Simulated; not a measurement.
# Ti2O: how well frozen cores do

Does the method matter for Ti2O? The same cell, functional and mesh are run with all-electron LAPW, PAW with frozen cores and all-electron PAW on datasets made for the crystal.

Program: an electronic-structure code. Level of theory: DFT PBEsol, scalar-relativistic. These are calculated values, not measurements.

### 1 The system as given

It takes space group P-3m1 (No. 164, trigonal). Conventional cell: a = 2.919 Å, b = 2.919 Å, c = 4.713 Å, α = 90.00°, β = 90.00°, γ = 120.00°. Around Ti (site symmetry 3m) lie 3 O at 2.14 Å. O (site symmetry -3m) has 6 Ti at 2.14 Å in its first shell of neighbours.

Coordinates:

```
CELL_PARAMETERS angstrom
2.91940 0.00000 0.00000
-1.45970 2.52827 0.00000
0.00000 0.00000 4.71300
ATOMIC_POSITIONS crystal
Ti 0.66667 0.33333 0.27874
Ti 0.33333 0.66667 0.72126
O 0.00000 0.00000 0.00000
```

Structure: COD 1532773, as refined from experiment and not relaxed.

Atoms are numbered in the order of the input: Ti1, Ti2, O3.

### 2 All-electron LAPW

Input file input.yaml:

```yaml
crystal:
  lattice:
    - [2.9193980238, 0.0, 0.0]
    - [-1.4596990119, 2.5282728524, 0.0]
    - [0.0, 0.0, 4.713]
  atoms:
    - { symbol: Ti, position: [0.6666666667, 0.3333333333, 0.27874] }
    - { symbol: Ti, position: [0.3333333333, 0.6666666667, 0.72126] }
    - { symbol: O, position: [0.0, 0.0, 0.0] }
kpoints:
  mp_grid: { grid: [13, 13, 7] }
  band_path:
    path:
      - [0.0, 0.0, 0.0]
      - [0.5, 0.0, 0.0]
      - [0.3333333333, 0.3333333333, 0.0]
      - [0.0, 0.0, 0.0]
      - [0.0, 0.0, 0.5]
      - [0.5, 0.0, 0.5]
      - [0.3333333333, 0.3333333333, 0.5]
      - [0.0, 0.0, 0.5]
      - [0.5, 0.0, 0.5]
    npoints: 14
scf:
  occupations: { method: fermi_dirac, width: 0.05 }
hamiltonian:
  xc: pbesol
  pseudopotentials: { kind: all_electron, lapw: { basis_error: 0.001 } }
output:
  forces: true
  stress: true
  eigenvalues: true
  populations: true
  dos: { projected: true, de: 0.2, e_range: [-14, 8] }
```

The run is started by

```sh
$ dft run input.yaml --threads 1 --pin off --max-ram 4096MiB --backend cpu --events-out ev --progress --plain --runs-dir out
```

Log:

```text
Ti: projections on atomic orbitals take those of the free atom 1s2 2s2 2p6 3s2 3p6 3d2 4s2, of charge +0.00 (hamiltonian.pseudopotentials.projection_atoms)
O: projections on atomic orbitals take those of the free atom 1s2 2s2 2p4, of charge +0.00 (hamiltonian.pseudopotentials.projection_atoms)
LAPW: plane waves up to 9.519 Å⁻¹, error target 1.0e-3 eV per atom; small_component_spin mean_spin; O in spheres of 0.986 Å, 8 of its electrons in bands, Dirac shells []; Ti in spheres of 1.151 Å, 18 of its electrons in bands, Dirac shells []
Engine: dft
Pseudopotentials: kind: all_electron
Pseudopotential: Ti, LAPW, valence charge 18, Koelling and Harmon's equation, gaussian nucleus
Pseudopotential: O, LAPW, valence charge 8, Koelling and Harmon's equation, gaussian nucleus
Functional definition: PBEsol
  exchange = pbesol_x
  correlation = pbesol_c
Crystal: 3 atoms, lattice volume = 34.787 Å³
Basis set: ecut = 345.21947217625234 eV, 537 PW (Γ), exchange–correlation at level 2
Bands: 27, of which v1, the nominal top of the filled ones, is band 22 counted from 1 (21 counted from 0)
Symmetry: 12 space group operations
Space group: P-3m1 (ITA 164), of the structure as read, at distance tolerance 3.3e-5 Å
k-points: 126 of 1183
Non-local potential: Ti, projectors of the file, none
Non-local potential: O, projectors of the file, none
Initial density: superposition of atomic densities (chi_scale 0.1, normalization cell, long waves kept (reshape's long-wave potential 0.16 eV rms))
Initial wavefunctions: plane waves of lowest kinetic energy (no species holds an atomic orbital)
Functional: x = pbesol(κ = 0.804, μ = 0.12345679012345678), c = pbesol(β = 0.046)
iter 1 solved again at ethr=5.48e-3 eV; its pass at ethr=1.00e-1 eV (dr2=2.41e0 eV) is discarded
SCF iter   1: F=—  HF=-48461.433005 eV  |F-HF|=—  |Δ(HF+E_count)|=         —  Δρ=7.98e-2  dr2=2.41e0  ethr=5.48e-3  ⟨swp⟩=2.0  Hψ=21940  notcnv=0
preconditioner: auto → Kerker (q_TF=auto, 2.837 Å⁻¹)  [metal: Δε(μ)=0.028 eV  Ē_g=9.412 eV  σ=0.050 eV  W_gap=0.14  n_scr=22 (ndim 8)  ℏωp=23.6 eV  f_vac=0.000  D(μ)=0.80/eV (n_scr^D=2)]
SCF iter   2: F=—  HF=-48460.451030 eV  |F-HF|=—  |Δ(HF+E_count)|=   9.82e-1  Δρ=3.03e-2  dr2=1.12e0  ethr=5.48e-3  ⟨swp⟩=3.0  Hψ=10770  notcnv=0
SCF iter   3: F=—  HF=-48460.192109 eV  |F-HF|=—  |Δ(HF+E_count)|=   2.59e-1  Δρ=2.92e-2  dr2=5.83e-1  ethr=2.56e-3  ⟨swp⟩=2.0  Hψ=10463  notcnv=0
SCF iter   4: F=—  HF=-48460.065448 eV  |F-HF|=—  |Δ(HF+E_count)|=   1.27e-1  Δρ=9.02e-3  dr2=1.07e-1  ethr=1.32e-3  ⟨swp⟩=2.1  Hψ=11096  notcnv=0
SCF iter   5: F=—  HF=-48460.036865 eV  |F-HF|=—  |Δ(HF+E_count)|=         —  Δρ=4.41e-3  dr2=1.47e-2  ethr=2.44e-4  ⟨swp⟩=3.0  Hψ=11425  notcnv=0
the basis was enlarged: its passes take 544.5 KiB over the memory plan, 1 of 1 planned eigensolver slots
iter 6 solved again at ethr=1.70e-6 eV; its pass at ethr=3.34e-5 eV (dr2=7.47e-4 eV) is discarded
SCF iter   6: F=—  HF=-48460.031969 eV  |F-HF|=—  |Δ(HF+E_count)|=   4.90e-3  Δρ=1.10e-3  dr2=7.42e-4  ethr=1.70e-6  ⟨swp⟩=2.0  Hψ=18106  notcnv=0
SCF iter   7: F=—  HF=-48460.031563 eV  |F-HF|=—  |Δ(HF+E_count)|=   4.06e-4  Δρ=4.69e-4  dr2=9.58e-5  ethr=1.69e-6  ⟨swp⟩=3.0  Hψ=11031  notcnv=0
SCF iter   8: F=—  HF=-48460.031497 eV  |F-HF|=—  |Δ(HF+E_count)|=   6.53e-5  Δρ=2.65e-4  dr2=4.15e-5  ethr=2.18e-7  ⟨swp⟩=2.0  Hψ=10626  notcnv=0
SCF iter   9: F=—  HF=-48460.031481 eV  |F-HF|=—  |Δ(HF+E_count)|=   1.63e-5  Δρ=1.22e-4  dr2=8.65e-6  ethr=9.43e-8  ⟨swp⟩=2.0  Hψ=10632  notcnv=0
SCF iter  10: F=—  HF=-48460.031478 eV  |F-HF|=—  |Δ(HF+E_count)|=   3.34e-6  Δρ=1.70e-5  dr2=1.29e-7  ethr=1.97e-8  ⟨swp⟩=2.1  Hψ=10642  notcnv=0
SCF iter  11: F=-48460.031478 eV  HF=-48460.031478 eV  |F-HF|=1.28e-8  |Δ(HF+E_count)|=   2.11e-8  Δρ=5.32e-6  dr2=1.23e-8  ethr=2.93e-10  ⟨swp⟩=2.0  Hψ=10629  notcnv=0
SCF 1 converged in 11 iterations: F = -48460.031478 eV  dr2 = 1.23e-8
NSCF: frozen V_eff on 113 k-points
SCF converged after 11 iterations
Free energy (F): -48460.031478 eV
Harris-Foulkes:  -48460.031478 eV  (|F-HF|=1.28e-8)
Internal energy: -48460.024182 eV  (E = F + TS)
E sigma→0 (E₀):  -48460.027830 eV
Entropy (-TS):   -0.007296 eV (-2.432 meV/atom)
Fermi energy:    16.448941 eV
--- Per-component energies (eV) ---
  E_band       = -6264.550717
  E_kinetic    = 48900.167199
  E_xc         = -2472.367767
  E_electrostatic = -94887.823614  (all electrons and nuclei)
  E_smearing   = -0.007296  (= −TS)
  E_closure    = 0.000000  (closes the sum)
  E_atoms      = -48434.729578  (free atoms, spherical and without spin; not in F)
  Σ components = -48460.031478   (vs F -48460.031478, Δ=0.00e0)
  Basis errors (estimates in eV, not in F): energy 3.0e-4 per atom: plane waves 2.6e-4 (1.5e-4 summed), levels above the bands 8.5e-17, relativity 2.9e-8, radial functions 4.5e-5, core shells 1.3e-6; eigenvalues (radial functions only) 9.9e-7; not estimated: angular momenta, meshes, grids; target (lapw.basis_error) 1.0e-3; muffin-tin radii O 0.986 Å, Ti 1.151 Å
--- Forces (eV/Å), atoms counted from 1 ---
  atom   1  Ti    -0.00000000     0.00000000    -1.31569347
  atom   2  Ti     0.00000000    -0.00000000     1.31569347
  atom   3  O      0.00000000     0.00000000     0.00000000
  max |Σ_I F_I| component: 9.25e-18 eV/Å
--- Stress (GPa, compression-positive) ---
        2.825378       0.000000      -0.000000
        0.000000       2.825378       0.000000
       -0.000000      -0.000000       7.677659
  P = ⅓ Tr σ = 4.4428 GPa (44.428 kbar)
--- Band table (eV; the first three rows and the last of 126) ---
  k-point 0: bands = ["-490.1371", "-421.6907", "-421.6907", "-421.6779", "-421.6779", "-421.6779", "-421.6779", "-40.4638", "-40.2778", "-17.3214", "-16.5271", "-16.5271", "-16.4140", "-16.3993", "-16.3993", "-4.5647", "8.7818", "10.6525", "10.6525", "12.7020", "15.9977", "16.7794", "16.8678", "16.8678", "17.3650", "17.3650", "17.7797"]
  k-point 1: bands = ["-490.1371", "-421.6907", "-421.6907", "-421.6779", "-421.6779", "-421.6779", "-421.6779", "-40.4584", "-40.2834", "-17.2828", "-16.5247", "-16.5247", "-16.4580", "-16.4018", "-16.4018", "-4.5497", "8.6783", "10.6340", "10.6340", "12.9457", "15.7587", "16.8437", "16.8437", "17.0495", "17.3397", "17.3397", "18.0156"]
  k-point 2: bands = ["-490.1371", "-421.6907", "-421.6907", "-421.6779", "-421.6779", "-421.6779", "-421.6779", "-40.4448", "-40.2974", "-17.1763", "-16.5767", "-16.5188", "-16.5188", "-16.4077", "-16.4077", "-4.5161", "8.4698", "10.5934", "10.5934", "13.5461", "15.3715", "16.6637", "16.6637", "17.4794", "17.6961", "17.6961", "18.3473"]
  k-point 125: bands = ["-490.1371", "-421.6907", "-421.6907", "-421.6779", "-421.6779", "-421.6779", "-421.6779", "-40.2817", "-40.2700", "-17.0589", "-17.0564", "-16.9303", "-16.7996", "-16.5230", "-16.5037", "-3.9966", "8.6890", "9.0247", "9.5440", "14.7578", "15.5243", "15.5552", "17.6881", "17.8128", "18.2646", "19.2161", "19.2982"]
--- Löwdin populations: 3 sites ---
  site symbol       q [e]
     0     Ti     21.5277
     1     Ti     21.5277
     2      O      8.7145
  spilling = 0.004426 (of n_electrons = 52.000000)
```

It took 59 s on 1 thread of Arm Neoverse V2, shared host; peak memory 0.61 GiB.

Result: pressure 4.44 GPa; no gap; largest force 1.316 eV/Å.

Levels at the path's labelled points, in eV from the Fermi level:

| point | band 19 | band 20 | band 21 | band 22 | band 23 | band 24 | band 25 |
| --- | --- | --- | --- | --- | --- | --- | --- |
| Γ | -5.80 | -3.75 | -0.45 | 0.33 | 0.42 | 0.42 | 0.92 |
| M | -6.33 | -2.89 | -1.41 | -0.49 | 1.22 | 1.66 | 2.96 |
| K | -6.81 | -2.04 | -1.27 | -1.27 | 1.52 | 1.52 | 2.04 |
| Γ | -5.80 | -3.75 | -0.45 | 0.33 | 0.42 | 0.42 | 0.92 |
| A | -5.89 | -2.06 | -1.61 | 0.06 | 0.06 | 1.40 | 1.96 |
| L | -6.23 | -1.65 | -1.45 | -0.66 | -0.46 | 0.78 | 2.95 |
| H | -6.91 | -1.68 | -0.87 | -0.87 | 1.40 | 1.40 | 1.65 |
| A | -5.89 | -2.06 | -1.61 | 0.06 | 0.06 | 1.40 | 1.96 |
| L | -6.23 | -1.65 | -1.45 | -0.66 | -0.46 | 0.78 | 2.95 |

States per cell in windows of 1 eV (zero at the Fermi level; grid of 0.20 eV, so sharp peaks spill over the borders):

| from | to | total | Ti 3d | O 2p | Ti 4s |
| --- | --- | --- | --- | --- | --- |
| -9 | -8 | 0.33 | 0.05 | 0.25 | 0.02 |
| -8 | -7 | 2.13 | 0.31 | 1.57 | 0.19 |
| -7 | -6 | 3.05 | 0.51 | 2.43 | 0.06 |
| -6 | -5 | 0.48 | 0.08 | 0.40 | 0.00 |
| -5 | -4 | 0.00 | 0.00 | 0.00 | 0.00 |
| -4 | -3 | 0.05 | 0.00 | 0.00 | 0.03 |
| -3 | -2 | 1.21 | 0.76 | 0.05 | 0.32 |
| -2 | -1 | 2.68 | 2.17 | 0.09 | 0.28 |
| -1 | 0 | 1.97 | 1.64 | 0.11 | 0.14 |
| 0 | 1 | 1.68 | 1.59 | 0.05 | 0.01 |
| 1 | 2 | 4.10 | 3.76 | 0.24 | 0.02 |
| 2 | 3 | 3.30 | 3.03 | 0.14 | 0.04 |

[end of part 1 of 2]
